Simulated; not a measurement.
Set up this calculation, as the native input.

```
Task                : single point
Functional          : PBE
Potentials or basis : built-in PAW
Cutoff              : 420 eV (not typed: the program's choice for these potentials)
k mesh              : 9 × 7 × 6
Occupations         : fermi-dirac, width 0.05 eV
Spin                : collinear spin, ferromagnetic start
Starting moments    : [1.0, 1.0, 1.0, 1.0] μB
```

The system is TiNi.

```
Ni Ti
1.0
     2.88370    0.00000    0.00000
     0.00000    4.10620    0.00000
    -0.64457    0.00000    4.62268
Ni Ti
2 2
Cartesian
  0.0635 3.1214 0.8029
  2.2285 0.9974 3.8365
  1.4839 1.0058 1.2759
  0.7072 3.0572 3.2803
```

The cell isn't the ideal one: atoms moved at random, drawn with an rms of 0.05 Å.

The input as run:

input.yaml

```yaml
crystal:
  lattice:
    - [2.8837, 0.0, 0.0]
    - [0.0, 4.1062, 0.0]
    - [-0.6445746915, 0.0, 4.6226773873]
  atoms:
    - { symbol: Ni, position: [0.060858, 0.760177, 0.173679], spin: 1.0 }
    - { symbol: Ni, position: [0.95831, 0.242889, 0.829928], spin: 1.0 }
    - { symbol: Ti, position: [0.576289, 0.244952, 0.276015], spin: 1.0 }
    - { symbol: Ti, position: [0.403865, 0.744535, 0.709617], spin: 1.0 }
hamiltonian:
  xc: pbe
  pseudopotentials: { kind: paw }
magnetization:
  spin_polarized: true
kpoints:
  mp_grid: { grid: [9, 7, 6] }
scf:
  occupations: { method: fermi_dirac, width: 0.05 }
output:
  forces: true
  stress: true
  eigenvalues: true
```

Potentials or basis: built-in PAW.

Launch:

```bash
$ dft run input.yaml --threads 2 --pin off --max-ram 5120MiB --backend cpu --events-out ev --progress --plain --runs-dir out
```

It gave:

- Pressure: 1.3 GPa
- Largest force: 0.561 eV/Å
- Band gap on the k mesh: none (metal or under the smearing width)
- Net moment: 0.00 μB per cell
- Absolute moment: 0.00 μB per cell

Caveat: the starting moments weren't kept.

Run time: 29 s on 2 threads of INTEL(R) XEON(R) PLATINUM 8581C CPU @ 2.30GHz (Emerald Rapids), on a shared host, peak memory 0.89 GiB.
